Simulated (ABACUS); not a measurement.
# Rh: equation of state with BLYP

The system is Rh.

```
Rh
1.0
     0.00000    1.89785    1.89785
     1.89785    0.00000    1.89785
     1.89785    1.89785    0.00000
Rh
1
Direct
  0.00000 0.00000 0.00000
```

```yaml
Program: ABACUS 3.10.1
Task: equation of state
Functional: BLYP
Potentials_or_basis: SSSP 1.3 efficiency PBE
Cutoff: 748 eV
Density_cutoff: 5987 eV
Basis: plane waves
k_mesh: 10 × 10 × 10
Occupations: fermi-dirac, width 0.05 eV
Spin: no spin polarisation
```

* Equilibrium volume: 14.75 Å³/atom (rough: see the caveat)
* Bulk modulus: 221 GPa (rough)

Energy against volume, from the lowest point:
```
volume (Å³/atom)  energy (meV/atom)
          12.851             219.26
          13.398             100.49
          13.945              30.71
          14.492               0.00
```

All runs of the series together: 7.5 s on 4 threads of Intel(R) Xeon(R) Platinum 8259CL CPU @ 2.50GHz (Skylake/Cascade Lake), on a shared host.

Caveat: the minimum lies near or beyond the end of the volumes run; the potentials were made for another functional, which shifts forces and pressure.
